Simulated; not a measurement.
## HfS under changes of volume

One of the cells (17.016 Å³/atom); the others are scaled copies at fixed shape and fractional positions:

```
Hf S
1.0
     3.38520    0.00000    0.00000
    -1.69260    2.93167    0.00000
     0.00000    0.00000    3.42924
Hf S
1 1
Cartesian
  0.0000 0.0000 0.0000
  1.6926 0.9772 1.7146
```

The cell comes from a database or a generator and needn't be the stable form of this composition.

```yaml
Program: an electronic-structure code
Functional: PBE
Potentials_or_basis: all-electron LAPW, scalar-relativistic
Cutoff: 262 eV (chosen from the basis error)
Basis_error_allowed: 0.0005 eV/atom
k_mesh: 9 × 9 × 8
Occupations: fermi-dirac, width 0.05 eV
Spin: no spin polarisation
```

```tsv
volume (Å³/atom)	energy over the lowest point (meV/atom)	pressure (GPa)
15.995	?	?
16.336	26.09	9.5
16.676	10.05	5.7
17.016	1.60	2.3
17.357	0.00	-0.7
17.697	4.55	-3.5
18.037	14.64	-6.0
```

What does the run at 15.995 Å³/atom give?

Energy over the lowest point 50.58 meV/atom; pressure 13.7 GPa.

Worked out: A Birch-Murnaghan fit of order 3 (a polynomial in V^(-2/3)) to the other rows has its minimum at 17.27 Å³/atom with B0 = V·E''(V) = 151 GPa and B' = 4.4 at fixed shape and positions, which overstates the stiffness. It gives 50.67 meV/atom at 15.995 Å³/atom, against the run's 50.58, and -dE/dV = 13.7 GPa, against 13.7.

Energies are extrapolated to zero smearing.

The runs don't all hold the same shells in valence.

Run times: 7 timed runs behind this (PBE single point; inputs of 2 atoms) needed 24 to 26 s of wall time each (median 26 s), on one thread of Arm Neoverse V2. Launch command: `dft run input.yaml --threads 1 --pin off --max-ram 3072MiB --backend cpu --events-out ev --progress --plain --runs-dir out`. The hosts were shared, and the program was a development build.
